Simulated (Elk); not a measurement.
Co: equation of state with PBEsol

Crystal: Co.

```
Co
1.0
     2.48736    0.00000    0.00000
    -1.24368    2.15412    0.00000
     0.00000    0.00000    4.06329
Co
2
Direct
  0.33333 0.66667 0.74014
  0.66667 0.33333 0.25986
```

This isn't the form of Co at room conditions, which is hcp.

| Property | Result |
| --- | --- |
| Program | Elk 11.2.3 (patched build) |
| Task | equation of state |
| Functional | PBEsol |
| Potentials or basis | APW+lo converged |
| rgkmax | 10 |
| k mesh | 12 × 12 × 7 |
| Occupations | fermi-dirac, width 0.05 eV |
| Spin | collinear spin, ferromagnetic start |
| Seed fields in the spheres | [2.0, 2.0] a.u. |

The equilibrium volume is 10.41 Å³/atom. The bulk modulus at fixed shape and positions is 233 GPa and the pressure derivative of the bulk modulus is 4.3.

Energy against volume, from the lowest point:
```tsv
volume (Å³/atom)	energy (meV/atom)
10.233	2.08
10.450	0.00
10.668	4.42
10.886	14.66
11.103	30.10
11.321	50.20
```

All runs of the series together: 77 min on 2 threads of AMD EPYC 7R43 64-Core Processor (Zen 3) (shared host).

Caveat: no other magnetic states were tried; the cell was scaled at fixed shape and fractional positions, which overstates the stiffness of a crystal with free parameters, most of all of layers and chains.
